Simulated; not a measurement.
MgBr2 under pressure

Method: DFT PBEsol, scalar-relativistic, plane waves, PAW. Cutoff 420 eV, 9×9×4 k-points (Γ-centred), fixed occupations. No spin polarisation. Phonons by linear response, acoustic sum rule imposed.

Relaxed structure:
```xyz
3
Lattice="3.8188 0.0000 0.0000 -1.9094 3.3072 0.0000 0.0000 0.0000 6.5976" Properties=species:S:1:pos:R:3 pbc="T T T"
Mg    0.0000    0.0000    0.0000
Br    0.0000    2.2048    1.5033
Br    1.9094    1.1024    5.0943
```

The crystal is built of layers and no dispersion correction was added, so the binding between them is poorly described, and with it their spacing and whatever depends on it.

Optical modes at Γ (cm⁻¹) at zero pressure: 91, 143, 206, 307.

Under hydrostatic pressure the same modes lie at 125, 195, 269, 355 cm⁻¹. What is the pressure, and how much has the cell shrunk?

## Answers

10 GPa; the volume is 25.1 % smaller.

Of two timed runs behind this (PBEsol phonon), the shorter took 85 s of wall time and the longer 1.7 min, on one thread (processor not recorded). The program was a development build.
